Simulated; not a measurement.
Field gradients at the nuclei in Th₃P₄

The cell is an entry of the Crystallography Open Database (COD), ions relaxed with r2SCAN at fixed cell.

Space group I-43d (No. 220); a = 8.6170 Å.

| site | Wyckoff | site symmetry | x | y | z |
| --- | --- | --- | --- | --- | --- |
| Th | 12a | -4.. | 0.3750 | 0.0000 | 0.2500 |
| P | 16c | .3. | 0.0783 | 0.0783 | 0.0783 |

One atom of each set is listed; the run and its k-mesh use a cell of 14 atoms with edges of 7.46, 7.46, 7.46 Å.

Computed with an electronic-structure code: DFT, r2SCAN, plane waves and PAW, scalar-relativistic, 500 eV cutoff, Γ-centred 5×5×5 k-points, Fermi–Dirac smearing 0.02 eV.

V_zz is the principal component of the electric field gradient with the largest magnitude, η = (V_xx − V_yy)/V_zz and C_Q = eQV_zz/h.

Q: Which values are expected at the nuclei?

A: 

```csv
site,atoms,first shell,V_zz (10²¹ V/m²),η,C_Q (MHz)
Th,6,8 P at 2.94–3.03 Å,2.42,0.00,–
P,8,6 Th at 2.94–3.03 Å,-0.48,0.00,–
```

An axis of threefold or higher order runs through Th and P, so V_zz lies along it and η is zero.

Th, P have no stable isotope with a ground-state quadrupole moment in the table, so no C_Q is given.

Spin–orbit coupling is left out, which shifts gradients on Th by tens of per cent. With a gap of 0.5 eV on this mesh, small gradients can still move by 0.1 × 10²¹ V/m² or more as the k-mesh gets denser.

Cost: the run behind this (14 atoms in its input) took 4.2 min of wall time on one thread of Arm Neoverse V1. Launch command: `dft run input.yaml --threads 1 --pin off --max-ram 3072MiB --backend cpu --events-out ev --progress --plain --runs-dir out`. The host was shared, and the program was a development build.
